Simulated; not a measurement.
Crystal: TaRu.

```xyz
2
Lattice="3.0530 0.0000 0.0000 0.0000 3.0530 0.0000 0.0000 0.0000 3.3890" Properties=species:S:1:pos:R:3 pbc="T T T"
Ta    1.5265    1.5265    1.6945
Ru    0.0000    0.0000    0.0000
```

* Program: an electronic-structure code
* Task: relaxation of cell and atoms
* Functional: PBE
* Potentials or basis: all-electron LAPW, scalar-relativistic
* Basis error allowed: 0.001 eV/atom
* k mesh: 9 × 9 × 8
* Occupations: fermi-dirac, width 0.05 eV
* Spin: no spin polarisation

At the start: volume 15.79 Å³/atom.

Task: How do energy, volume and symmetry change on relaxing?

Result: Over 5 steps the energy falls by 2.3 meV/atom and the volume is 16.00 Å³/atom (+1.3 %); space group P4/mmm (No. 123, to 0.05 Å).

The path:
| step | energy change (eV) | largest force (eV/Å) | volume (Å³) |
| --- | --- | --- | --- |
| 1 | 0.0000 | 0.0000 | 31.59 |
| 2 | -0.0046 | 0.0000 | 32.01 |
| 3 | -0.0046 | 0.0000 | 32.01 |
| 4 | -0.0046 | 0.0000 | 32.00 |
| 5 | -0.0046 | 0.0000 | 32.00 |

Final structure:
```
Ta Ru
1.0
     3.06048    0.00000    0.00000
     0.00000    3.06048    0.00000
     0.00000    0.00000    3.41678
Ta Ru
1 1
Cartesian
  1.5302 1.5302 1.7084
  0.0000 0.0000 0.0000
```

Time and hardware: the PBE cell relaxation behind this (2 atoms in its input) took 2.1 min of wall time on one thread of Arm Neoverse V2, with a peak memory of 0.5 GiB. The command was `dft run input.yaml --threads 1 --pin off --max-ram 3072MiB --backend cpu --events-out ev --progress --plain --runs-dir out`. The host was shared with other jobs. The program was a development build.
